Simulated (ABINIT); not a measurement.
The system is BiClO.

```
Bi Cl O
1.0
     3.88551    0.00000    0.00000
     0.00000    3.88551    0.00000
     0.00000    0.00000    7.34890
Bi Cl O
2 2 2
Cartesian
  0.0000 1.9428 4.9308
  1.9428 0.0000 2.4181
  1.9428 0.0000 6.2671
  0.0000 1.9428 1.0818
  1.9428 1.9428 3.6745
  0.0000 0.0000 3.6745
```

| Item | Value |
| --- | --- |
| Program | ABINIT 10.8.3 (patched build) |
| Task | single point |
| Functional | PBEsol |
| Potentials or basis | PseudoDojo NC SR PBEsol v0.4.1 standard |
| Cutoff | 1143 eV |
| k mesh | 7 × 7 × 4 |
| Occupations | fermi-dirac, width 0.05 eV |
| Spin | no spin polarisation |

On this cell: pressure 0.3 GPa; largest force 0.190 eV/Å; band gap on the k mesh 2.51 eV, indirect (least direct gap 2.90 eV).

The same run follows on a disturbed copy (atoms moved at random, drawn with an rms of 0.05 Å):

```xyz
6
Lattice="3.8855 0.0000 0.0000 0.0000 3.8855 0.0000 0.0000 0.0000 7.3489" Properties=species:S:1:pos:R:3 pbc="T T T"
Bi    0.0477    1.8618    4.9401
Bi    1.9218   -0.0387    2.4231
Cl    1.9604   -0.0064    6.2704
Cl   -0.0311    1.9213    1.1132
O     1.8972    1.9548    3.6835
O    -0.0237   -0.1101    3.6663
```

Problem. What changes?

Solution. The energy moves by +10.6 meV/atom; pressure 0.6 GPa; largest force 0.783 eV/Å; band gap on the k mesh 2.45 eV, indirect (least direct gap 2.85 eV).

Forces on the atoms (eV/Å):
```
Bi  -0.331  0.043  0.116
Bi   0.009  0.023 -0.197
Cl  -0.121 -0.109 -0.038
Cl   0.026  0.006 -0.044
O    0.406 -0.669 -0.007
O    0.010  0.706  0.170
```

Stress tensor (GPa, compression positive):
```
 0.84 -0.07 -0.93
-0.07  0.27 -0.31
-0.93 -0.31  0.62
```

Caveats: spin-orbit coupling is left out, which as a rule narrows the gap of such compounds by several tenths of an eV; an odd mesh through Γ misses points on the zone boundary, where band edges often lie.

Time and hardware: of two timed runs behind this (PBEsol single point; inputs of 6 atoms), the shorter took 3.5 min of wall time and the longer 7.7 min, on 4 MPI ranks of Intel Xeon Platinum 8488C (Sapphire Rapids). Launch command: `mpirun --bind-to none -np 4 abinit run.abi > log 2>&1`. The hosts were shared, so the times are rough.
